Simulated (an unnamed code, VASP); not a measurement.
This is a calculation of CdO (Monteponite) for VASP 6.6.1.

The input INCAR:

```
PREC     = Accurate       # precision mode
ENCUT    = 520            # plane-wave cutoff, eV
EDIFF    = 1E-7           # SCF threshold, eV
ISMEAR   = 0              # smearing method
SIGMA    = 0.011          # smearing width, eV
LREAL    = F              # projectors in reciprocal space
LASPH    = T              # aspherical terms in the spheres
NELM     = 60             # most SCF steps
ALGO     = Fast           # electronic algorithm
ISIF     = 2              # what is computed and relaxed
LWAVE    = F              # write WAVECAR
LCHARG   = F              # write CHGCAR
GGA      = PE             # functional
NBANDS   = 16             # bands
```

KPOINTS

```
Automatic mesh
0
Gamma
  10 10 10
```

POSCAR

```
CdO
1.0
    0.0000000000      2.3495000000      2.3495000000
    2.3495000000      0.0000000000      2.3495000000
    2.3495000000      2.3495000000      0.0000000000
Cd O
1 1
Direct
    0.0000000000      0.0000000000      0.0000000000
    0.5000000000      0.5000000000      0.5000000000
```

Potentials or basis: VASP PAW PBE potentials, release 64 (Cd, O).

Launch:

```sh
$ cat potpaw_PBE.64/Cd/POTCAR potpaw_PBE.64/O/POTCAR > POTCAR
$ mpirun -np 1 vasp_std > vasp.out
```

Question: Set up the same calculation for the unnamed code. Potentials there: unnamed-code PAW.

Answer: As run (the cutoff follows the program's own potentials):

input.yaml

```yaml
crystal:
  lattice:
    - [0.0, 2.3495, 2.3495]
    - [2.3495, 0.0, 2.3495]
    - [2.3495, 2.3495, 0.0]
  atoms:
    - { symbol: Cd, position: [0.0, 0.0, 0.0] }
    - { symbol: O, position: [0.5, 0.5, 0.5] }
hamiltonian:
  xc: pbe
  pseudopotentials: { kind: paw }
kpoints:
  mp_grid: { grid: [10, 10, 10] }
scf:
  occupations: { method: gaussian, width: 0.011 }
output:
  forces: true
  stress: true
  eigenvalues: true
```

Potentials or basis: unnamed-code PAW.

Run with:

```bash
$ dft run input.yaml --threads 2 --pin off --max-ram 5632MiB --backend cpu --events-out ev --progress --plain --runs-dir out
```

Both were run:

|  | VASP | unnamed code | unnamed code less VASP |
| --- | --- | --- | --- |
| gap on the k mesh at the Fermi level (eV) | none | none | - |
| pressure (GPa) | 7.6 | 6.1 | -1.52 |

A gap of «none» marks a metal or a gap that the smearing closes. The two sets of potentials don't hold the same shells in valence.

Caveats: this crystal is a semiconductor, whose small gap the functional closes, so the metal is an error of the method; the pressure holds a Pulay correction of +0.5 GPa for the finite cutoff (unnamed code).

How long it took:

- unnamed code: 0.75 s of wall time on 2 threads of an Arm Neoverse V1, started by `dft run input.yaml --threads 2 --pin off --max-ram 5632MiB --backend cpu --events-out ev --progress --plain --runs-dir out`.

Each time is that of a single run on a host shared with other jobs, which can slow it. A run may also have computed things that aren't shown. The unnamed code was a development build. These times show the scale of the cost.
